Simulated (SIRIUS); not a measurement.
Crystal: Pa.

```
Pa
1.0
    -1.96250    1.96250    1.61900
     1.96250   -1.96250    1.61900
     1.96250    1.96250   -1.61900
Pa
1
Direct
  0.00000 0.00000 0.00000
```

- Program: SIRIUS 7.12.0
- Task: single point
- Functional: PBE
- Potentials or basis: all-electron FP-LAPW
- Cutoff: 168 eV
- Basis: apw+lo standard
- k mesh: 11 × 11 × 11
- Occupations: fermi-dirac, width 0.05 eV
- Spin: no spin polarisation

On this cell: band gap on the k mesh none (metal or under the smearing width).

The same run follows on a disturbed copy (cell strained at random):

```
Pa
1.0
    -1.94881    1.89700    1.57386
     1.97805   -1.98037    1.71036
     1.94550    1.97706   -1.67492
Pa
1
Direct
  0.97013 0.96499 0.96842
```

Problem. What changes?

Solution. The energy (extrapolated to zero smearing) moves by +23.8 meV/atom; band gap on the k mesh none (metal or under the smearing width).

Caveats: spin-orbit coupling is left out, which moves the levels of the heavy elements.

Time and hardware: of two timed runs behind this (PBE single point), the shorter needed 1.7 min of wall time and the longer 4.3 min, on one thread of Arm Neoverse V1. The hosts were shared with other jobs, which can slow a run.
